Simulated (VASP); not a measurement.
Crystal: MnCrAs.

```xyz
6
Lattice="3.5780 0.0000 0.0000 0.0000 3.5780 0.0000 0.0000 0.0000 6.1263" Properties=species:S:1:pos:R:3 pbc="T T T"
As    1.7890    0.0000    4.4603
As    0.0000    1.7890    1.6660
Mn    1.7890    1.7890    0.0000
Mn    0.0000    0.0000    0.0000
Cr    1.7890    0.0000    2.0505
Cr    0.0000    1.7890    4.0757
```

The cell comes from a database or a generator and needn't be the stable form of this composition.

Base run:

```yaml
Program: VASP 6.6.1
Functional: PBE
Potentials_or_basis: VASP PAW PBE potentials, release 64 (As, Mn_pv, Cr_pv)
Cutoff: 520 eV
k_mesh: 8 × 8 × 5
Occupations: fermi-dirac, width 0.05 eV
Spin: collinear spin, ferromagnetic start
Starting_moments: "[0.0, 0.0, 4.0, 4.0, 3.0, 3.0] μB"
```

Its results: pressure 1.0 GPa; net moment 5.84 μB per cell; site moments As -0.07; Mn +1.61; Cr +1.33 μB; largest force 0.245 eV/Å.

Problem. The run is repeated on the same cell with these changes: occupations from fermi-dirac, width 0.05 eV to gaussian, width 0.011 eV. What comes out?

Solution. Pressure 0.4 GPa; net moment 5.56 μB per cell; site moments As -0.07; Mn +1.59; Cr +1.21 μB; largest force 0.198 eV/Å.

Caveats: only a ferromagnetic start was run, and an antiferromagnetic order may lie lower in energy.

Wall times with 6 atoms in the input: PBE single point, 6.8 min; PBE band structure, 19 min. They ran on one MPI rank of Intel Xeon Platinum 8259CL (Skylake/Cascade Lake). Launch command: `mpirun -np 1 vasp_std > vasp.out`. Each time covers all that its run computed. The hosts were shared, so the times are rough.
